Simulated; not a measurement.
Input and command of a calculation (plane waves; scalar-relativistic PAW potentials unless the input names others):

```yaml
crystal:
  lattice:
    - [-2.1259845279, -3.6823132184, 0.0]
    - [2.1259845279, -3.6823132184, 0.0]
    - [0.0, -3.0688398362, 22.5872633433]
  atoms:
    - { symbol: Cs, position: [0.958510659, 0.958510659, 0.0995664532] }
    - { symbol: Cs, position: [0.1529439923, 0.1529439923, 0.4328997865] }
    - { symbol: Cs, position: [0.3473773256, 0.3473773256, 0.7662331199] }
    - { symbol: Cs, position: [0.763717121, 0.763717121, 0.5670335468] }
    - { symbol: Cs, position: [-0.0418495456, -0.0418495456, 0.9003668801] }
    - { symbol: Cs, position: [0.5692837877, 0.5692837877, 0.2337002135] }
    - { symbol: O, position: [-0.34723611, -0.34723611, 0.8333] }
    - { symbol: O, position: [0.2638972233, 0.2638972233, 0.1666333333] }
    - { symbol: O, position: [0.4583305567, 0.4583305567, 0.4999666667] }
basis:
  ecutwfc: 420
kpoints:
  mp_grid: { grid: [7, 7, 2] }
hamiltonian:
  xc: pbe
scf:
  occupations: { method: gaussian, width: 0.05 }
  algorithm: direct_min
output:
  forces: true
  eigenvalues: true
  stress: true
```

```bash
dft run input.yaml --threads 2 --pin off --max-ram 5120MiB --backend cpu --events-out ev --progress --plain --runs-dir out
```

Abridged log:
```
Basis set: ecut = 420 eV, 6881 PW (Γ), exchange–correlation on 60×60×320 points (8 copies of the dense FFT grid, shifted against one another)
Bands: 45, of which v1, the nominal top of the filled ones, is band 36 counted from 1 (35 counted from 0)
Symmetry: 4 space group operations
k-points: 32 of 98
SCF iter   1: F=—  HF=-35728.284948 eV  |F-HF|=—  |Δ(HF+E_count)|=         —  Δρ=1.86e-3  dr2=1.47e-2  ethr=1.77e-3  ⟨swp⟩=16.5  Hψ=8460  notcnv=1
SCF iter   2: F=—  HF=-35728.301962 eV  |F-HF|=—  |Δ(HF+E_count)|=   1.70e-2  Δρ=1.75e-3  dr2=1.34e-2  ethr=2.04e-5  ⟨swp⟩=7.4  Hψ=5974  notcnv=0  defer=48
SCF iter   3: F=—  HF=-35728.299225 eV  |F-HF|=—  |Δ(HF+E_count)|=   2.74e-3  Δρ=7.83e-4  dr2=5.28e-3  ethr=1.86e-5  ⟨swp⟩=6.0  Hψ=4265  notcnv=0  defer=59
SCF iter   4: F=—  HF=-35728.298084 eV  |F-HF|=—  |Δ(HF+E_count)|=   1.14e-3  Δρ=1.59e-4  dr2=2.24e-4  ethr=1.82e-7  ⟨swp⟩=4.8  Hψ=6426  notcnv=0  defer=4
SCF iter   5: F=—  HF=-35728.298042 eV  |F-HF|=—  |Δ(HF+E_count)|=   4.18e-5  Δρ=3.54e-5  dr2=4.14e-6  ethr=4.65e-8  ⟨swp⟩=4.7  Hψ=3715  notcnv=0  defer=4
SCF iter   6: F=—  HF=-35728.298042 eV  |F-HF|=—  |Δ(HF+E_count)|=   3.97e-7  Δρ=1.33e-5  dr2=5.75e-7  ethr=8.59e-10  ⟨swp⟩=5.0  Hψ=5130  notcnv=0
SCF iter   7: F=—  HF=-35728.298042 eV  |F-HF|=—  |Δ(HF+E_count)|=   5.33e-8  Δρ=5.59e-6  dr2=2.00e-7  ethr=1.19e-10  ⟨swp⟩=5.1  Hψ=4497  notcnv=0
SCF iter   8: F=-35728.298042 eV  HF=-35728.298042 eV  |F-HF|=3.03e-8  |Δ(HF+E_count)|=   5.39e-8  Δρ=2.36e-6  dr2=3.28e-8  ethr=4.14e-11  ⟨swp⟩=4.4  Hψ=3671  notcnv=0
SCF 1 converged in 8 iterations: F = -35728.298042 eV  dr2 = 3.28e-8
  Residual-converged pass: ⟨swp⟩=3.0  Hψ=3067  notcnv=0  max |occ|·‖R‖ = 6.4e-6 eV (tolerance 6.7e-6 eV) dr2=3.49e-8  dr2_onsite=9.42e-10  max |Δocc| = 3.6e-20
SCF converged after 8 iterations
Stability not checked: this state was not tested for a lower state beside it, because a direct minimisation reached the state, and no test of it is asked (direct_minimisation; see scf.lower_state_search)
Free energy (F): -35728.298042 eV
Harris-Foulkes:  -35728.298042 eV  (|F-HF|=3.03e-8)
Internal energy: -35728.298042 eV  (E = F + TS)
E sigma→0 (E₀):  -35728.298042 eV
Fermi energy:    5.212130 eV
--- Forces (eV/Å), atoms counted from 1 ---
  atom   1  Cs     0.00000000    -0.00330004     0.01765349
  atom   2  Cs     0.00000000     0.00000409    -0.00049513
  atom   3  Cs     0.00000000    -0.00005262    -0.00093636
  atom   4  Cs     0.00000000    -0.00000409     0.00049513
  atom   5  Cs     0.00000000     0.00330004    -0.01765349
  atom   6  Cs     0.00000000     0.00005262     0.00093636
  atom   7  O      0.00000000     0.00017239     0.00287795
  atom   8  O      0.00000000    -0.00017239    -0.00287795
  atom   9  O      0.00000000     0.00000000     0.00000000
--- Stress (GPa, compression-positive) ---
       -0.014409       0.000000       0.000000
        0.000000      -0.013425      -0.007060
        0.000000      -0.007060       0.049821
  P = ⅓ Tr σ = 0.0073 GPa (0.073 kbar)
```

Apart from outputs and empty bands, the input differs from a reference run on usual settings in scf.algorithm: not typed → "direct_min"; kpoints.mp_grid.grid: [9, 9, 2] → [7, 7, 2]. The reference, at the same geometry (not necessarily relaxed), gave pressure 0.01 GPa, largest force 0.018 eV/Å, gap on the mesh 0.56 eV. This run converged in 8 SCF iterations (reference: 9) with an energy at zero smearing 0.01 meV/atom above the reference's, pressure 0.01 GPa, largest force 0.018 eV/Å, gap on the mesh 0.57 eV. Its k mesh is looser than usual, yet energy, pressure and forces hardly moved.

It took 55 s on 2 threads of Intel(R) Xeon(R) CPU @ 2.60GHz (Ice Lake), with other jobs on the host, peak memory 1.4 GiB.